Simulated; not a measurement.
## AlN under changes of volume

One of the cells (10.417 Å³/atom); the others are scaled copies at fixed shape and fractional positions:

```xyz
2
Lattice="0.0000 2.1840 2.1840 2.1840 0.0000 2.1840 2.1840 2.1840 0.0000" Properties=species:S:1:pos:R:3 pbc="T T T"
Al    0.0000    0.0000    0.0000
N     1.0920    1.0920    1.0920
```

Measurements of this composition are mostly on another form, of space group No. 186.

| Quantity | Value |
| --- | --- |
| Program | unnamed code |
| Functional | r2SCAN |
| Potentials or basis | all-electron LAPW, scalar-relativistic |
| Cutoff | 378 eV (chosen from the basis error) |
| Basis error allowed | 0.001 eV/atom |
| k mesh | 10 × 10 × 10 |
| Occupations | fermi-dirac, width 0.05 eV |
| Spin | no spin polarisation |

| volume (Å³/atom) | energy over the lowest point (meV/atom) | pressure (GPa) | gap on the mesh (eV) |
| --- | --- | --- | --- |
| 9.792 | 28.51 | 15.0 | 3.99 |
| 10.001 | 12.55 | 9.6 | 3.97 |
| 10.209 | 3.24 | 4.7 | 3.96 |
| 10.417 | 0.00 | 0.3 | 3.94 |
| 10.626 | 2.26 | -3.7 | 3.93 |
| 10.834 | ? | ? | ? |
| 11.042 | 21.28 | -10.7 | 3.89 |

Task: What does the run at 10.834 Å³/atom give?

Result: Energy over the lowest point 9.50 meV/atom; pressure -7.4 GPa; gap on the mesh 3.91 eV.

Worked out: A Birch-Murnaghan fit of order 3 (a polynomial in V^(-2/3)) to the other rows has its minimum at 10.43 Å³/atom with B0 = V·E''(V) = 210 GPa and B' = 3.7. It gives 9.49 meV/atom at 10.834 Å³/atom, against the run's 9.50, and -dE/dV = -7.4 GPa, against -7.4. A straight line through the other rows of the gap, of slope -0.805 eV per unit of ln V, gives 3.91 eV, against the run's 3.91.

Energies are extrapolated to zero smearing.

A mesh can miss the band edges.

Timing: 7 timed runs behind this (r2SCAN single point; inputs of 2 atoms) took 17 to 22 s of wall time each (median 17 s), on one thread of Arm Neoverse N1. Launch command: `dft run input.yaml --threads 1 --pin off --max-ram 3072MiB --backend cpu --events-out ev --progress --plain --runs-dir out`. The hosts were shared, and the program was a development build.
